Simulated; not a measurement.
# VPbO3: the cost of one run

Computed with an electronic-structure code (DFT PBE without U, plane waves, PAW, no spin–orbit coupling unless a run says so, unless a step's input says otherwise).

## Step 1: The system as given

It takes space group P4mm (No. 99, tetragonal). Conventional cell: a = 3.800 Å, b = 3.800 Å, c = 4.670 Å, α = 90.00°, β = 90.00°, γ = 90.00°. V (site symmetry 4mm) has 5 O at 1.67 to 1.98 Å as nearest neighbours. Around Pb (site symmetry 4mm) lie 4 O at 2.39 Å. O (site symmetry 2mm) is surrounded by 2 V at 1.98 Å and 2 Pb at 2.39 Å. O (site symmetry 4mm) has 1 V at 1.67 Å as nearest neighbours.

Structure file:

```xyz
5
Lattice="3.8000 0.0000 0.0000 0.0000 3.8000 0.0000 0.0000 0.0000 4.6703" Properties=species:S:1:pos:R:3 pbc="T T T"
V     0.0000    0.0000    0.0000
Pb    1.9000    1.9000    2.6658
O     1.9000    0.0000    4.1127
O     0.0000    1.9000    4.1127
O     0.0000    0.0000    1.6720
```

Magnetic order typed: ferromagnetic.

An earlier series on this cell reached its lowest free state from «from atoms, symmetry kept, no search», perhaps among other starts.

## Step 2: Random orbitals: single harmonics, second filling

Input file input.yaml:

```yaml
crystal:
  lattice:
    - [3.80004987, 0.0, 0.0]
    - [0.0, 3.80004987, 0.0]
    - [0.0, 0.0, 4.67029984]
  atoms:
    - { symbol: V, position: [0.0, 0.0, 0.0], spin: 1.0 }
    - { symbol: Pb, position: [0.5, 0.5, 0.5708] }
    - { symbol: O, position: [0.5, 0.0, 0.8806] }
    - { symbol: O, position: [0.0, 0.5, 0.8806] }
    - { symbol: O, position: [0.0, 0.0, 0.358] }
basis:
  ecutwfc: 420
  ecutrho_ratio: 4
kpoints:
  mp_grid: { grid: [5, 5, 4] }
hamiltonian:
  xc: pbe
  hubbard:
    sites:
      - { site: 0, l: d, u_eff: 0.0, starting_ns: [{ spin: up, occupation_matrix: s0up }, { spin: down, occupation_matrix: s0down }] }
    occupation_matrices:
      s0up:
        matrix:
          - [0.02, 0.0, 0.0, 0.0, 0.0]
          - [0.0, 0.97, 0.0, 0.0, 0.0]
          - [0.0, 0.0, 0.02, 0.0, 0.0]
          - [0.0, 0.0, 0.0, 0.02, 0.0]
          - [0.0, 0.0, 0.0, 0.0, 0.02]
      s0down:
        matrix:
          - [0.02, 0.0, 0.0, 0.0, 0.0]
          - [0.0, 0.02, 0.0, 0.0, 0.0]
          - [0.0, 0.0, 0.02, 0.0, 0.0]
          - [0.0, 0.0, 0.0, 0.02, 0.0]
          - [0.0, 0.0, 0.0, 0.0, 0.02]
    ns_hold: { iters: 12 }
scf:
  occupations: { method: gaussian, width: 0.05 }
  lower_state_search: "off"
  max_iter: 150
output:
  forces: true
  stress: true
  eigenvalues: true
  populations: true
  hubbard: { sites: [{ site: 0, l: d }] }
magnetization:
  spin_polarized: true
```

The typed matrices put 0.97 on the chosen orbitals and 0.02 on the others, and are held for 12 cycles.

Started as:

```sh
$ dft run input.yaml --threads 4 --pin off --max-ram 6144MiB --backend cpu --events-out ev --progress --plain --runs-dir out
```

Q: Estimate wall time and peak memory on 4 threads of Arm Neoverse V1, shared host.

About 46 s, with a peak of 0.57 GiB.
